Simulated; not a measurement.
**SrMoO₄, a database entry at a rescaled volume**

```xyz
12
Lattice="-2.6756 2.6756 5.9631 2.6756 -2.6756 5.9631 2.6756 2.6756 -5.9631" Properties=species:S:1:pos:R:3 pbc="T T T"
Sr    0.0000    1.3378    7.4539
Sr    2.6756    1.3378   -1.4908
Mo    0.0000    1.3378    1.4908
Mo    2.6756    1.3378    4.4724
O     1.2404    0.6078    0.5522
O     0.7299   -0.0974    9.4969
O     1.4352   -0.6078    6.5153
O     1.9456    0.0974    3.5338
O     1.4352    2.0677    5.4110
O     1.9456    2.7730   -3.5338
O     1.2404    3.2834   -0.5522
O     0.7299    2.5782    2.4294
```

Method: r2SCAN, no spin polarisation; PAW, plane waves to 500 eV, 6×6×6 Γ-centred mesh, cold occupations (width 0.1052 eV), atoms fixed.

**Question.** What do density and ELF say about some of the short contacts?

**Answer.** Mo–O at 1.72 Å: least valence density 1.72 e/Å³ and ELF 0.38 there. Sr–O at 2.59 Å: least valence density 0.19 e/Å³ and ELF 0.06 there, a closed-shell (ionic or weak) contact. These are pseudo-fields; inside the PAW spheres they differ from the all-electron ones.

**Question.** What does the stress say?

**Answer.** The pressure is 12.9 GPa (compression positive), so with the atoms held at these fractions the cell would first expand; the forces are large, so a full relaxation may end otherwise. The principal stresses 11.8, 13.4, 13.4 GPa differ, so its shape would change too.

**Question.** How is the charge shared?

**Answer.** Bader charges in e: Sr +1.69, Mo +2.79, O -1.12. In the mean Mo gives up most and O takes most.

**Question.** What is the band gap?

**Answer.** The gap is 4.71 eV, direct at the points sampled.

Origin: a database entry at a rescaled volume. Caveats: forces this large suggest misplaced atoms in the database entry; atoms or cell far from equilibrium.

Timing: the run behind this (12 atoms in its input) took 2.9 min of wall time on one thread (processor not recorded). The program was a development build.
